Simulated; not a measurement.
The structure is an experimental refinement, used without relaxation.

KYbS2: DFT, PBE, PAW with the program's default frozen-core files, scalar-relativistic.

```yaml
crystal:
  lattice:
    - [1.9807500786, 1.1435865911, 7.27]
    - [-1.9807500786, 1.1435865911, 7.27]
    - [0.0, -2.2871731821, 7.27]
  atoms:
    - { symbol: K, position: [0.0, 0.0, 0.0] }
    - { symbol: Yb, position: [0.5, 0.5, 0.5] }
    - { symbol: S, position: [0.23346, 0.23346, 0.23346] }
    - { symbol: S, position: [0.76654, 0.76654, 0.76654] }
kpoints:
  mp_grid: { grid: [12, 12, 12] }
  band_path:
    path:
      - [0.0, 0.0, 0.0]
      - [0.5, 0.5, 0.5]
      - [0.8168373569, 0.1831626431, 0.5]
      - [0.5, -0.1831626431, 0.1831626431]
      - [0.5, 0.0, 0.0]
      - [0.0, 0.0, 0.0]
      - [0.3415813216, -0.3415813216, 0.0]
      - [0.6584186784, 0.0, 0.3415813216]
      - [0.5, 0.0, 0.5]
    npoints: 8
scf:
  occupations: { method: fermi_dirac, width: 0.08 }
hamiltonian:
  xc: pbe
  pseudopotentials: { kind: paw }
output:
  forces: true
  stress: true
  eigenvalues: true
  efg: { contact_densities: true }
  populations: true
  bader: true
  dos: { projected: true, de: 0.2, e_range: [-14, 8] }
```

Output:

```
basis.fft_grid_basis auto: the FFT boxes are laid along the combinations [[1, 0, -1], [0, 1, -1], [0, 0, 1]] of the cell's own vectors, 3.962, 3.962 and 7.621 Å long. The dense box has 27×27×54 points. Along the cell's own vectors, as sized, it would have 54×54×54, 4.00 times as many. Of the 12 symmetry operations that the crystal satisfies within crystal.symmetry.tolerance (time reversal apart; of a slab, those that keep its plane) the dense box along the cell's own vectors carries 12, and the one as laid loses 8 of those. basis.fft_grid_basis: typed keeps the cell's own vectors: state it where this run's energies or levels are differenced outside the engine with another run's, or held beside a run that keeps those vectors.
Yb: projections on atomic orbitals take those of the free atom [Kr 4d10] 4f14 5s2 5p6 5d0 6s2, of charge +0.00 (hamiltonian.pseudopotentials.projection_atoms); the dataset's partial waves leave at most 1.5e-4 of an orbital's norm unspanned inside its sphere
Yb: output.efg is read without spin–orbit coupling, which moves field gradients at and beside such atoms by some per cent and up to a factor of two; PAW files take it under magnetization.noncollinear and magnetization.spin_orbit
Engine: dft
Pseudopotentials: kind: paw
Pseudopotential: K, paw, valence charge 9, recommended cutoff 420 eV (normal)
Pseudopotential: Yb, paw, valence charge 24, recommended cutoff 420 eV (normal)
Pseudopotential: S, paw, valence charge 6, recommended cutoff 420 eV (normal)
Functional definition: PBE
  parameter kappa = 0.804
  parameter beta = 0.06672455060314922
  exchange = pbe_x(kappa = kappa, mu = beta*pi^2/3)
  correlation = pbe_c(beta = beta)
Crystal: 4 atoms, lattice volume = 98.806 Å³
Basis set: ecut = 420 eV, 1987 PW (Γ), FFT grids on a1−a3, a2−a3, a3, exchange–correlation on 54×54×108 points (8 copies of the dense FFT grid, shifted against one another)
Bands: 27, of which v1, the nominal top of the filled ones, is band 23 counted from 1 (22 counted from 0)
Symmetry: 12 space group operations
Space group: R-3m (ITA 166), of the structure as read, at distance tolerance 4.6e-5 Å
k-points: 189 of 1728
Non-local potential: K, projectors of the file, l = 0: 3, l = 1: 2, l = 2: 2
Non-local potential: Yb, projectors of the file, l = 0: 3, l = 1: 2, l = 2: 2, l = 3: 3
Non-local potential: S, projectors of the file, l = 0: 2, l = 1: 2, l = 2: 2
PAW form: soft (Blöchl's): semilocal exchange-correlation on the pseudo side does not see the compensation charge
PAW one-centre angular grid: K, 110 points (default); XC on 64 Gauss nodes
PAW one-centre angular grid: Yb, 590 points (default); XC on 64 Gauss nodes
PAW one-centre angular grid: S, 110 points (default); XC on 64 Gauss nodes
Initial density: superposition of atomic densities (neutral atoms: chi_scale 0, normalization atom), corrected by the library's trained network
Initial wavefunctions: pseudopotential atomic-orbital guess
Functional: x = pbe(κ = 0.804, μ = 0.2195149727645171), c = pbe(β = 0.06672455060314922)
SCF iter   1: F=—  HF=-17143.347886 eV  |F-HF|=—  |Δ(HF+E_count)|=         —  Δρ=1.34e-3  dr2=1.18e-3  ethr=1.77e-3  ⟨swp⟩=6.7  Hψ=22816  notcnv=0
preconditioner: auto → LDOS  [metal: Δε(μ)=0.003 eV  Ē_g=11.529 eV  σ=0.080 eV  W_gap=0.01  n_scr=28 (ndim 8)  ℏωp=23.9 eV  f_vac=0.058  D(μ)=5.91/eV (n_scr^D=60)  β→1.0]
SCF iter   2: F=—  HF=-17143.350829 eV  |F-HF|=—  |Δ(HF+E_count)|=   2.94e-3  Δρ=7.67e-3  dr2=6.14e-2  ethr=2.62e-6  ⟨swp⟩=3.0  Hψ=15406  notcnv=0
SCF iter   3: F=—  HF=-17143.345639 eV  |F-HF|=—  |Δ(HF+E_count)|=   5.19e-3  Δρ=1.53e-3  dr2=2.67e-3  ethr=2.62e-6  ⟨swp⟩=2.7  Hψ=9725  notcnv=0
SCF iter   4: F=—  HF=-17143.345364 eV  |F-HF|=—  |Δ(HF+E_count)|=   2.74e-4  Δρ=3.33e-4  dr2=1.16e-4  ethr=2.62e-6  ⟨swp⟩=2.0  Hψ=6787  notcnv=0
SCF iter   5: F=—  HF=-17143.345427 eV  |F-HF|=—  |Δ(HF+E_count)|=   6.23e-5  Δρ=1.05e-3  dr2=1.11e-3  ethr=2.58e-7  ⟨swp⟩=2.0  Hψ=9386  notcnv=0
SCF iter   6: F=—  HF=-17143.345417 eV  |F-HF|=—  |Δ(HF+E_count)|=   9.43e-6  Δρ=1.03e-3  dr2=1.09e-3  ethr=2.58e-7  ⟨swp⟩=1.0  Hψ=5103  notcnv=0
SCF iter   7: F=—  HF=-17143.345338 eV  |F-HF|=—  |Δ(HF+E_count)|=   7.92e-5  Δρ=3.25e-4  dr2=1.11e-4  ethr=2.58e-7  ⟨swp⟩=2.0  Hψ=6498  notcnv=0
SCF iter   8: F=—  HF=-17143.345331 eV  |F-HF|=—  |Δ(HF+E_count)|=   7.36e-6  Δρ=4.96e-5  dr2=2.64e-6  ethr=2.46e-7  ⟨swp⟩=1.0  Hψ=5103  notcnv=0
SCF iter   9: F=—  HF=-17143.345378 eV  |F-HF|=—  |Δ(HF+E_count)|=   4.70e-5  Δρ=1.27e-5  dr2=1.58e-7  ethr=5.86e-9  ⟨swp⟩=2.1  Hψ=6558  notcnv=0
SCF iter  10: F=-17143.345378 eV  HF=-17143.345378 eV  |F-HF|=7.99e-9  |Δ(HF+E_count)|=   6.00e-8  Δρ=5.80e-6  dr2=2.65e-8  ethr=2.22e-10  ⟨swp⟩=5.6  Hψ=24553  notcnv=0
SCF 1 converged in 10 iterations: F = -17143.345378 eV  dr2 = 2.65e-8
  greatest PAW one-centre occupation: 0.997 electrons in one spin orbital (limit 2), on the Yb atom at site 1 (counted from 0), in its partial waves of l = 0
NSCF: frozen V_eff on 65 k-points
SCF converged after 10 iterations
Free energy (F): -17143.345378 eV
Harris-Foulkes:  -17143.345378 eV  (|F-HF|=7.99e-9)
Internal energy: -17143.205933 eV  (E = F + TS)
E sigma→0 (E₀):  -17143.275656 eV
Entropy (-TS):   -0.139444 eV (-34.861 meV/atom)
Fermi energy:    6.874370 eV
--- Per-component energies (eV) ---
  E_band       = -134.835904
  E_kinetic    = 835.465391
  E_local      = -8393.193140  (includes V_loc(G=0)·N_el)
  E_nonlocal   = 592.366254
  E_hartree    = 3639.946897
  E_xc         = -500.201112
  E_vxc        = -552.938177  (∫ρ·V_xc dr)
  E_paw        = -9320.704509  (= ΣΔE_a)
  E_vpaw       = 103.552240  (= ΣTr[D̂ρ^β])
  E_aug_tail   = 0.000003  (compensation charges beyond the density's cutoff)
  E_ewald      = -3996.885718
  E_smearing   = -0.139444  (= −TS)
  E_closure    = -0.000000  (closes the sum)
  Σ components = -17143.345378   (vs F -17143.345378, Δ=0.00e0)
--- Forces (eV/Å), atoms counted from 1 ---
  atom   1  K     -0.00000000     0.00000000     0.00000000
  atom   2  Yb    -0.00000000     0.00000000     0.00000000
  atom   3  S      0.00000000     0.00000000     0.16496501
  atom   4  S      0.00000000    -0.00000000    -0.16496501
  max |Σ_I F_I| component: 2.78e-17 eV/Å
--- Stress (GPa, compression-positive) ---
        2.374485       0.000000       0.000000
        0.000000       2.374485      -0.000000
        0.000000      -0.000000       2.016436
  P = ⅓ Tr σ = 2.2551 GPa (22.551 kbar)
--- PAW observables at the nuclei: V_zz in 10²¹ V/m², potentials from the cell's mean, atoms counted from 1 ---
  atom   1  K  V_zz =    -2.085085   η = 0.0000   by run symmetry: allowed
            electrostatic potential = -2067.120973 V   contact ρ = 34767.675796 e/Å³
  atom   2  Yb V_zz =    +3.661139   η = 0.0000   by run symmetry: allowed
            electrostatic potential = -13554.577101 V   contact ρ = 6429027.907173 e/Å³
  atom   3  S  V_zz =    -0.255631   η = 0.0000   by run symmetry: allowed
            electrostatic potential = -1634.392814 V   contact ρ = 19765.647664 e/Å³
  atom   4  S  V_zz =    -0.255631   η = 0.0000   by run symmetry: allowed
            electrostatic potential = -1634.392814 V   contact ρ = 19765.647664 e/Å³
--- Band table (eV; the first three rows and the last of 189) ---
  k-point 0: bands = ["-44.0324", "-22.2270", "-16.2379", "-16.1173", "-16.1173", "-5.9289", "-5.6557", "-5.6557", "-4.8663", "-3.6763", "3.6642", "5.2913", "5.2913", "5.7920", "5.9499", "5.9499", "6.4528", "6.4528", "6.4559", "6.4890", "7.0635", "7.2579", "7.2579", "10.6003", "11.1812", "11.2732", "11.2732"]
  k-point 1: bands = ["-44.0321", "-22.2252", "-16.2350", "-16.1299", "-16.1198", "-5.9169", "-5.6906", "-5.6602", "-4.7957", "-3.7002", "3.7424", "5.1742", "5.3053", "5.8392", "5.8529", "5.9399", "6.4518", "6.4538", "6.4601", "6.4912", "7.0199", "7.0618", "7.1830", "10.7910", "11.1258", "11.4404", "11.4710"]
  k-point 2: bands = ["-44.0313", "-22.2203", "-16.2271", "-16.1639", "-16.1269", "-5.8822", "-5.7730", "-5.6727", "-4.6170", "-3.7609", "3.9449", "4.9495", "5.3418", "5.4975", "5.9010", "5.9076", "6.4465", "6.4553", "6.4714", "6.4961", "6.6890", "6.9975", "7.0122", "10.8556", "11.1814", "11.8671", "12.0788"]
  k-point 188: bands = ["-44.0324", "-22.2270", "-16.2376", "-16.1173", "-16.1173", "-6.0359", "-5.6557", "-5.6557", "-4.4641", "-4.0056", "4.1487", "5.2757", "5.3458", "5.3458", "5.9167", "5.9167", "6.4525", "6.4525", "6.4559", "6.4848", "6.7127", "7.1745", "7.1745", "11.1864", "11.3875", "11.3875", "11.7085"]
--- Löwdin populations: 4 sites ---
  site symbol       q [e]
     0      K      8.2172
     1     Yb     23.8545
     2      S      6.3998
     3      S      6.3998
  spilling = 0.002858 (of n_electrons = 45.000000)
--- Bader charges: 4 sites ---
  site symbol  charge [e]  shift [e]
     0      K      0.7817     0.0000
     1     Yb      1.7033     0.0003
     2      S     -1.2425     0.0001
     3      S     -1.2425     0.0001
  estimated error of the sums over rays = 3.7e-4 e
```

populations.tsv:

```
# site	symbol	l	j	q
# orbitals = lowdin
# n_electrons = 45.000000
# spilling = 0.002858
# projection_atom_Yb: [Kr 4d10] 4f14 5s2 5p6 5d0 6s2
0	K	0_3S	-	1.975539
0	K	0_4S	-	0.262638
0	K	1_3P	-	5.979040
1	Yb	0_5S	-	1.967979
1	Yb	0_6S	-	0.434195
1	Yb	1_5P	-	5.986257
1	Yb	2_5D	-	2.022037
1	Yb	3_4F	-	13.444076
2	S	0_3S	-	1.619355
2	S	1_3P	-	4.780452
3	S	0_3S	-	1.619355
3	S	1_3P	-	4.780452
```

bader_charges.tsv:

```
# site	symbol	x_ang	y_ang	z_ang	partial_charge_e	electrons	volume_ang3	relative_density_drop	shared_charge_e	partial_wave_shift_e
# quadrature_error_electrons = 3.7e-4
0	K	0.0000	0.0000	0.0000	0.78170	18.21830	20.79	-	0.78170	0.00000
1	Yb	0.0000	0.0000	10.9050	1.70333	68.29667	14.93	-	1.70333	0.00026
2	S	0.0000	0.0000	5.0918	-1.24252	17.24252	31.54	-	-1.24252	0.00013
3	S	0.0000	0.0000	16.7182	-1.24251	17.24251	31.54	-	-1.24251	0.00013
```

Semilocal functionals without a Hubbard term describe localised f shells poorly; where the shell is localised, the real material differs.

The run behind this (4 atoms in its input) took 51 s of wall time on one thread (processor not recorded). The program was a development build.
